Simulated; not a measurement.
Cu3Pt, 4 atoms in the cell. The structure is cubic, space group Pm-3m (No. 221). Conventional cell: a = 3.710 Å, b = 3.710 Å, c = 3.710 Å, α = 90.00°, β = 90.00°, γ = 90.00°. Pt (site symmetry m-3m) is surrounded by 12 Cu at 2.62 Å. Cu (site symmetry 4/mmm) is surrounded by 4 Pt at 2.62 Å and 8 Cu at 2.62 Å. 

- Program: an electronic-structure code
- Task: relaxation of cell and atoms
- Functional: PBEsol
- Potentials or basis: all-electron LAPW, scalar-relativistic
- Basis error allowed: 0.002 eV/atom
- k mesh: 7 × 7 × 7
- Occupations: fermi-dirac, width 0.05 eV
- Spin: no spin polarisation
- Target pressure: 5 GPa

Potentials or basis: all-electron LAPW, scalar-relativistic.

Launch:

```console
$ dft run input.yaml --threads 2 --pin off --max-ram 8192MiB --backend cpu --events-out ev --progress --plain --runs-dir out
```

Hardware: 2 threads of Arm Neoverse V2, with other jobs on the host.

Q: How long does it take, and how much memory?

A: It took 30 s on 2 threads of Arm Neoverse V2, on a shared host, peak memory 0.44 GiB. Counts: scf iterations 28, plane waves 587, k points 20, bands 60, ion steps 5.
